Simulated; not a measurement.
Input, command and steps of a relaxation.

```yaml
crystal:
  lattice:
    - [3.587, -1.933, 0.0]
    - [3.587, 1.933, 0.0]
    - [-0.54129, 0.0, 10.39792]
  atoms:
    - { symbol: "Y", position: [0.147, 0.147, 0.136] }
    - { symbol: "Y", position: [0.853, 0.853, 0.864] }
    - { symbol: C, position: [0.42366, 0.42366, 0.0306] }
    - { symbol: C, position: [0.57634, 0.57634, 0.9694] }
    - { symbol: I, position: [0.1707, 0.1707, 0.6676] }
    - { symbol: I, position: [0.8293, 0.8293, 0.3324] }
basis:
  ecutwfc: 420
kpoints:
  mp_grid: { grid: [6, 6, 2] }
hamiltonian:
  xc: pbe
scf:
  occupations: { method: gaussian, width: 0.1 }
  lower_state_search: "off"
output:
  forces: true
  stress: true
  eigenvalues: true
relax:
  adjacent_minimum: "off"
  f_tol: 0.04
  max_steps: 70
  cell: { stress_tol: 0.4 }
```

```bash
dft run input.yaml --threads 1 --pin off --max-ram 2560MiB --backend cpu --events-out ev --progress --plain --runs-dir out
```

Method: DFT PBE, scalar-relativistic, plane waves, PAW.

Of 7 frames 7 are shown, positions in Å and forces in eV/Å; the SCF threshold varies from step to step. Steps run on the plane waves of an earlier cell, with a Pulay correction in the pressure. The basis is chosen afresh for the last frame, the zero of the energies, and at times for earlier ones too; energy and pressure step there, also at an unchanged geometry.

```xyz
6
Lattice="3.5870 -1.9330 0.0000 3.5870 1.9330 0.0000 -0.5413 0.0000 10.3979" Properties=species:S:1:pos:R:3:forces:R:3 pbc="T T T" step=1 free_energy_over_end_meV_per_atom=21.44 pressure_GPa=3.15
Y     0.9810    0.0000    1.4141   -0.1755    0.0000   -0.4583
Y     5.6517    0.0000    8.9838    0.1755    0.0000    0.4583
C     3.0228    0.0000    0.3182   -1.2568    0.0000    0.7248
C     3.6099    0.0000   10.0797    1.2568    0.0000   -0.7248
I     0.8632    0.0000    6.9417    0.0379    0.0000   -0.2785
I     5.7695    0.0000    3.4563   -0.0379    0.0000    0.2785
6
Lattice="3.6907 -1.9938 -0.0206 3.6907 1.9938 -0.0206 -0.6168 0.0000 10.7463" Properties=species:S:1:pos:R:3:forces:R:3 pbc="T T T" step=2 free_energy_over_end_meV_per_atom=14.89 pressure_GPa=0.52
Y     0.9757    0.0000    1.2784    0.3071    0.0000    0.7163
Y     5.7890    0.0000    9.4266   -0.3071    0.0000   -0.7163
C     3.1096    0.0000    0.2869   -0.6381    0.0000    0.1805
C     3.6551    0.0000   10.4181    0.6381    0.0000   -0.1805
I     0.8779    0.0000    7.3666    0.0241    0.0000    0.0287
I     5.8868    0.0000    3.3384   -0.0241    0.0000   -0.0287
6
Lattice="3.6847 -1.9617 -0.0042 3.6847 1.9617 -0.0042 -0.5683 0.0000 10.8101" Properties=species:S:1:pos:R:3:forces:R:3 pbc="T T T" step=3 free_energy_over_end_meV_per_atom=2.63 pressure_GPa=-0.08
Y     1.0054    0.0000    1.3680    0.0708    0.0000   -0.0755
Y     5.7957    0.0000    9.4337   -0.0708    0.0000    0.0755
C     3.1026    0.0000    0.3069   -0.3792    0.0000    0.1242
C     3.6986    0.0000   10.4948    0.3792    0.0000   -0.1242
I     0.8893    0.0000    7.3543    0.0259    0.0000    0.0056
I     5.9119    0.0000    3.4474   -0.0259    0.0000   -0.0056
6
Lattice="3.6810 -1.9590 -0.0045 3.6810 1.9590 -0.0045 -0.5684 0.0000 10.8785" Properties=species:S:1:pos:R:3:forces:R:3 pbc="T T T" step=4 free_energy_over_end_meV_per_atom=2.00 pressure_GPa=-0.02
Y     1.0024    0.0000    1.3662    0.0503    0.0000   -0.0535
Y     5.7911    0.0000    9.5033   -0.0503    0.0000    0.0535
C     3.0948    0.0000    0.3037   -0.1617    0.0000    0.0491
C     3.6987    0.0000   10.5658    0.1617    0.0000   -0.0491
I     0.8973    0.0000    7.4222    0.0098    0.0000   -0.0071
I     5.8962    0.0000    3.4473   -0.0098    0.0000    0.0071
6
Lattice="3.6752 -1.9571 -0.0118 3.6752 1.9571 -0.0118 -0.5887 0.0000 10.9609" Properties=species:S:1:pos:R:3:forces:R:3 pbc="T T T" step=5 free_energy_over_end_meV_per_atom=1.83 pressure_GPa=0.10
Y     1.0109    0.0000    1.3604   -0.0534    0.0000    0.0375
Y     5.7507    0.0000    9.5770    0.0534    0.0000   -0.0375
C     3.0862    0.0000    0.2937    0.0097    0.0000    0.0013
C     3.6755    0.0000   10.6437   -0.0097    0.0000   -0.0013
I     0.8746    0.0000    7.4950   -0.0092    0.0000    0.0179
I     5.8871    0.0000    3.4424    0.0092    0.0000   -0.0179
6
Lattice="3.6785 -1.9576 -0.0082 3.6785 1.9576 -0.0082 -0.5789 0.0000 11.0417" Properties=species:S:1:pos:R:3:forces:R:3 pbc="T T T" step=6 free_energy_over_end_meV_per_atom=1.78 pressure_GPa=-0.02
Y     1.0068    0.0000    1.3630   -0.0042    0.0000   -0.0037
Y     5.7713    0.0000    9.6622    0.0042    0.0000    0.0037
C     3.0892    0.0000    0.2971    0.0014    0.0000    0.0003
C     3.6889    0.0000   10.7281   -0.0014    0.0000   -0.0003
I     0.8859    0.0000    7.5800   -0.0013    0.0000    0.0005
I     5.8922    0.0000    3.4453    0.0013    0.0000   -0.0005
6
Lattice="3.6785 -1.9576 -0.0082 3.6785 1.9576 -0.0082 -0.5789 0.0000 11.0417" Properties=species:S:1:pos:R:3:forces:R:3 pbc="T T T" step=7 free_energy_over_end_meV_per_atom=0.00 pressure_GPa=0.06
Y     1.0068    0.0000    1.3630   -0.0037    0.0000   -0.0035
Y     5.7713    0.0000    9.6622    0.0037    0.0000    0.0035
C     3.0892    0.0000    0.2971    0.0080    0.0000   -0.0036
C     3.6889    0.0000   10.7281   -0.0080    0.0000    0.0036
I     0.8859    0.0000    7.5800   -0.0013    0.0000    0.0006
I     5.8922    0.0000    3.4453    0.0013    0.0000   -0.0006
```

Time: 53 s on 1 thread of AMD EPYC 7B13 (Zen 3), on a shared host, peak memory 0.55 GiB.

The k mesh is coarse. The cell holds layers, and where no dispersion correction was added their binding is poorly described.